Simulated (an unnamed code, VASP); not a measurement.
## EuS: VASP beside the unnamed code

```
CELL_PARAMETERS angstrom
2.97850 2.97850 5.95700
5.95700 2.97850 2.97850
2.97850 5.95700 2.97850
ATOMIC_POSITIONS crystal
Eu 0.00000 0.00000 0.00000
Eu 0.50000 0.50000 0.50000
S 0.25000 0.25000 0.25000
S 0.75000 0.75000 0.75000
```

Alike in both runs: task single point; functional PBE; k mesh 6 × 6 × 6; occupations gaussian, width 0.02 eV; collinear spin.

```csv
,VASP,unnamed code
version,VASP 6.6.1,unnamed code
potentials or method,"VASP PAW PBE potentials, release 64 (Eu, S)","scalar-relativistic, plane waves, PAW"
plane-wave cutoff (eV),520,420
valence electrons in the cell,46,46
```

```csv
,VASP,unnamed code,unnamed code less VASP
gap on the k mesh at the Fermi level (eV),none,none,-
net moment per atom (μB),3.49,3.49,0.000
size of the moment on the site where the two differ most (μB),6.59,6.76,+0.170
```

Site moments also hang on the region over which each program counts them. A gap of «none» marks a metal or a gap that the smearing closes.

Caveats: spin-orbit coupling is left out, which moves the levels of the heavy elements; without U or exact exchange the f levels are misplaced, which can close gaps and shift moments and volumes. With open d or f shells a metallic result of PBE can be an artefact of self-interaction; +U or a hybrid may open a gap. The state reached can hang on the start; a lower one may exist.

Cost of the runs:

- unnamed code: 20 s of wall time on 2 threads of an Intel Xeon Platinum 8259CL (Skylake/Cascade Lake), started by `dft run input.yaml --threads 2 --pin off --max-ram 6144MiB --backend cpu --events-out ev --progress --plain --runs-dir out`.

Each run was timed once on a shared host, so it is rough. A run may also have computed things that aren't shown. The unnamed code was a development build.
